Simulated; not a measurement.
Charge transition levels of the Sr on the Sn site in ZnSnO$_{3}$, term by term

All numbers below come from DFT PBE, scalar-relativistic, plane waves, PAW. Run with 420 eV cutoff, 2×2×2 k-mesh, shifted by half a step, Gaussian smearing of 0.01 eV, collinear spin in charge -1 alone.

Host crystal, relaxed:

```
Zn Sn O
1.0
     2.67114    1.54219    4.73664
    -2.67114    1.54219    4.73664
     0.00000   -3.08437    4.73664
Zn Sn O
2 2 6
Cartesian
  0.0000 0.0000 4.0270
  0.0000 0.0000 11.1320
  0.0000 0.0000 0.0264
  0.0000 0.0000 7.1314
  1.8162 -0.1645 8.1155
  -0.7656 1.6551 8.1155
  -1.0505 -1.4906 8.1155
  -1.6206 0.0516 5.7472
  0.8550 1.3777 5.7472
  0.7656 -1.4293 5.7472
```

The Sr on the Sn site was set at (0.002, 0.002, 0.002) of the host cell, in a supercell of 40 sites (468 Å³), relaxed at fixed cell in each charge q, from a start with the atoms near it displaced at random. The host's Kohn–Sham gap is 1.10 eV and its static dielectric constant 18.6 (mean). For each charge: the supercell's free energy over the neutral one with q electrons exchanged at the valence band top, F(q) − F(0) + qE_v; the image-charge term; and the term that aligns the potential far from the defect with the host's.

| q | F(q) − F(0) + qE_v (eV) | image charge (eV) | alignment (eV) |
| --- | --- | --- | --- |
| 0 | 0.000 | 0.000 | 0.000 |
| -1 | 0.017 | 0.148 | -0.004 |
| -2 | 0.298 | 0.594 | -0.106 |

Problem. Add the terms and find the levels between neighbouring charges, ε(q/q′) = [A(q′) − A(q)]/(q − q′), with and without the two corrections.

Solution. A(q): 0.000 eV for 0, 0.162 eV for -1, 0.786 eV for -2.
| level | corrected (eV over E_v) | uncorrected (eV) |
| --- | --- | --- |
| (0/-1) | 0.16 | 0.02 |
| (-1/-2) | 0.62 | 0.28 |

As a check, a point charge in a simple cubic cell of this volume has q²αe²/(2εL) = 0.142 q² eV (e² = 14.40 eV Å, α = 2.837, L = 7.77 Å); the shape of the real cell and the anisotropy of ε can change it somewhat. The term grows as q², so it pushes donor levels down and acceptor levels up. The program doubts the alignment for q = -1, -2, so levels beside it are uncertain by about that term.

Problem. Which of these charges is lowest with the Fermi level at the valence band top, at mid-gap and at the conduction band bottom?

Solution. The line A(q) + qE_F that lies lowest gives the charge: 0 at E_F = 0.00 eV, -1 at E_F = 0.55 eV, -2 at E_F = 1.10 eV. In charge 0, -1 the cell has partly filled levels, from a carrier spread over the host's bands, a defect level that the small cell broadens into a band, or a degenerate defect level, so the levels beside it are doubtful. Charges beyond those computed could lie lower near the band edges.

Problem. The neutral defect forms at 1.85 eV with atoms taken from and returned to the elements. What are the formation energies at those three Fermi levels, and what share of sites would hold the defect at 1200 K with E_F at mid-gap, if the host still stood at that temperature?

Solution. E_f = E_f(0) + A(q) + qE_F = 1.85, 1.46, 0.44 eV. In the dilute limit the share is exp(−E_f/k_BT) = exp(−1.463/0.1034) = 7.2×10⁻⁷, leaving out degeneracy and vibrational entropy. Both elements stand at their elemental potentials, a limit that the host or competing compounds often put out of reach. The small cell and the narrow Kohn–Sham gap leave errors of tenths of an eV or more, which change the share by orders of magnitude.

Cost: 8 of the runs behind this needed 2.9 s to 3 min of wall time each (median 26 s), on 1 to 4 threads of Arm Neoverse V2 or Intel Xeon 6975P-C (Granite Rapids), where recorded. For example: PBE single point, 13 s on 4 threads; PBE relaxation (3 runs), 60 s to 3 min each on 4 threads. Launch command of the longest: `dft run input.yaml --threads 4 --pin off --max-ram 10240MiB --backend cpu --events-out ev --progress --plain --runs-dir out`. This isn't a like-for-like benchmark. Some machines were shared, and the program was a development build.
